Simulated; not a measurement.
Method: DFT PBE, scalar-relativistic, plane waves, PAW. All cells share a 420 eV cutoff and Γ-centred k meshes spaced at most about 0.3 Å⁻¹ (about 0.25 or finer for metals, 2π included). No spin polarisation in the final relaxations.

These are static total energies at zero pressure.

Two forms of CdSe2 were relaxed alike.

A.

```yaml
crystal:
  lattice:
    - [3.34741, 1.93263, 3.65906]
    - [-3.34741, 1.93263, 3.65906]
    - [0.00000, -3.86526, 3.65906]
  atoms:
    - { symbol: Cd, position: [0.33823, 0.33823, 0.33823] }
    - { symbol: Cd, position: [0.66177, 0.66177, 0.66177] }
    - { symbol: Se, position: [0.84736, 0.15264, 0.50000] }
    - { symbol: Se, position: [0.50000, 0.84736, 0.15264] }
    - { symbol: Se, position: [0.15264, 0.50000, 0.84736] }
    - { symbol: Se, position: [0.00000, 0.00000, 0.00000] }
```

B.

```yaml
crystal:
  lattice:
    - [0.00000, 3.35600, 3.35600]
    - [3.35600, 0.00000, 3.35600]
    - [3.35600, 3.35600, 0.00000]
  atoms:
    - { symbol: Cd, position: [0.50000, 0.50000, 0.50000] }
    - { symbol: Se, position: [0.25000, 0.25000, 0.25000] }
    - { symbol: Se, position: [0.75000, 0.75000, 0.75000] }
```

Question: Which is lower in energy, and by how much?

Answer: A is lower, by 133 meV/atom. A has space group R32 (No. 155), 23.7 Å³/atom and no gap on its mesh; B has the fluorite type, space group Fm-3m (No. 225), 25.2 Å³/atom and no gap. Counting Se atoms around Cd (those within 1.25 times the shortest such distance or 1.15 times the sum of covalent radii), A has Cd 6 and B has Cd 8. The denser one is the lower, and pressure would at first widen the difference. Both come from invented guesses. A third cell relaxed alike, in Pa-3 (a Materials Project cell), lies 268 meV/atom below the lower of the two.

A magnetic state wasn't ruled out in cells without spin, among them Fm-3m. Cells relaxed within their symmetry can be saddle points.

A lies 133 meV/atom below B, but this ranks two unfavourable structures, since the Pa-3 cell is a further 268 meV/atom lower. The order probably reflects how well each lattice lets selenium bond to itself. Cadmium normally gives up only its two s electrons, its filled d shell being too deep to oxidise, so two separate selenide ions per metal atom cannot both reach a closed shell. Fluorite keeps the anions apart and leaves holes in the Se p band, in line with its missing gap. In A the coordinates bring selenium atoms closer together, though still well beyond a normal single bond. This suggests partial, delocalised Se–Se bonding that eases the electron deficiency without opening a gap. It also shows why A can be denser despite cadmium's lower coordination. If the Pa-3 cell is the familiar pyrite type, its true diselenide pairs balance divalent cadmium, which would account for its lower energy. Whether any of the three is stable against separation into CdSe and selenium remains untested.

Cost: 3 of the runs behind this (PBE cell relaxation; inputs of 3 to 12 atoms) needed 93 s to 4.2 min of wall time each, on one thread of Intel Xeon at 2.5 GHz (Skylake/Cascade Lake). Launch command: `dft run input.yaml --threads 1 --pin off --max-ram 2560MiB --backend cpu --events-out ev --progress --plain --runs-dir out`. The hosts were shared, so the times are rough. The program was a development build.
